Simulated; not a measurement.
**Which way does MgBr2 + BeI2 ⇌ MgI2 + BeBr2 run?**

Plane-wave DFT with scalar-relativistic PAW potentials, cutoff 420 eV, Γ-centred meshes chosen by cell and gap, Gaussian smearing with energies taken to zero width. Every cell was relaxed (cell and atoms) in a run of its own, within the symmetry of its start. Functional: PBEsol.

Total energies hold large constants for each element; a whole number of eV per atom of each element is taken off below, which cancels in a balanced reaction.

| compound | lowest structure computed | structures tried | V (Å³/atom) | gap on mesh (eV) | E (eV per formula unit, common shift removed) |
| --- | --- | --- | --- | --- | --- |
| MgBr2 | P-3m1 | 1 | 27.78 | 4.41 | -5.5191 |
| BeI2 | Ibam | 1 | 35.29 | 3.93 | -2.5665 |
| MgI2 | P-3m1 | 1 | 34.60 | 3.55 | -3.8270 |
| BeBr2 | Ibam | 1 | 29.09 | 5.17 | -4.3324 |

Question: Work out the reaction energy at 0 K.

Answer: ΔE = E(MgI2) + E(BeBr2) − E(MgBr2) − E(BeI2) = -0.074 eV, or -7.1 kJ per mole of reaction (-12.3 meV/atom). The right side is lower: Mg takes I and Be takes Br. Pauling's electronegativities (Mg 1.31, Be 1.57; Br 2.96, I 2.66) would pair Mg with Br, the most ionic bond; the result goes the other way, so matching of sizes, lattice energies or covalent bonding outweigh it. The margin is under 15 meV/atom, within the error of the functional, so another functional could turn the sign. All four are computed as solids; where they are solids at ordinary conditions entropy changes little. A lower structure that wasn't tried would shift the value, and mixed crystals may lie lower than either side.

Spin-orbit coupling is left out, which matters for the bands of heavy elements. Each cell of BeBr2, BeI2, MgBr2, MgI2 holds layers, chains or molecules, and where no dispersion correction was added their binding is poorly described.

Timing: 4 timed runs behind this (PBEsol cell relaxation; inputs of 3 to 6 atoms) needed 13 s to 3.4 min of wall time each, on one thread of various Arm Neoverse and Intel Xeon processors. Launch command of the longest: `dft run input.yaml --threads 1 --pin off --max-ram 2560MiB --backend cpu --events-out ev --progress --plain --runs-dir out`. The hosts were shared, so the times are rough. The program was a development build.
